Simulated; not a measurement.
**How far is PAW off for BaFe₂P₂?**

```xyz
5
Lattice="-1.9200 1.9200 6.2210 1.9200 -1.9200 6.2210 1.9200 1.9200 -6.2210" Properties=species:S:1:pos:R:3 pbc="T T T"
Ba    0.0000    0.0000    0.0000
Fe    0.0000    1.9200    3.1105
Fe    1.9200    0.0000    3.1105
P     0.0000    0.0000    4.3000
P     0.0000    0.0000    8.1420
```

Atom numbers follow the list: Ba1, Fe2, Fe3, P4, P5.

The cell comes from COD entry 7221161, which wasn't checked; take it as a given geometry.

No spin–orbit coupling, which matters for the heavy atoms here.

Levels of theory: DFT, PBE, PAW with the program's default frozen-core files, scalar-relativistic; DFT, PBE, all-electron PAW with datasets made for the crystal, scalar-relativistic; DFT, PBE, all-electron LAPW, scalar-relativistic.

For PAW: a Γ-centred 8×8×10 k mesh, Fermi–Dirac smearing of 0.03 eV, cutoff 420 eV, spin-polarised from start moments Fe2 3, Fe3 3 μB (the moments died away, and the run ended non-magnetic); this mesh doesn't keep the crystal's whole symmetry, which leaves small spurious terms. The crystal-made all-electron datasets (AE datasets) take a cutoff of 280 eV at this cell. LAPW targets a basis error of 1 meV/atom. The runs share mesh, smearing and spin set-up. Plane-wave (PAW) pressures include the program's estimate of the Pulay term.

Stress and pressure are positive in compression.

Levels count from the Fermi level.

```json
{"quantity": "pressure (GPa)", "PAW": "-4.68", "AE datasets": "-4.66", "LAPW": "-4.66"}
{"quantity": "stress xx (GPa)", "PAW": "-4.74", "AE datasets": "-4.71", "LAPW": "-4.71"}
{"quantity": "stress zz (GPa)", "PAW": "-4.57", "AE datasets": "-4.56", "LAPW": "-4.56"}
{"quantity": "force on P4, z (eV/Å)", "PAW": "-1.256", "AE datasets": "-1.253", "LAPW": "-1.254"}
{"quantity": "highest filled level at S (eV)", "PAW": "-0.414", "AE datasets": "-0.415", "LAPW": "-0.415"}
{"quantity": "lowest empty level at S (eV)", "PAW": "0.762", "AE datasets": "0.761", "LAPW": "0.761"}
{"quantity": "highest filled level at Γ (eV)", "PAW": "-0.097", "AE datasets": "-0.094", "LAPW": "-0.094"}
{"quantity": "lowest empty level at Γ (eV)", "PAW": "0.125", "AE datasets": "0.124", "LAPW": "0.124"}
```

Timing: 3 timed runs behind this (inputs of 5 atoms) took 2.3 to 9.3 min of wall time each, on 2 threads (processor not recorded). The program was a development build.
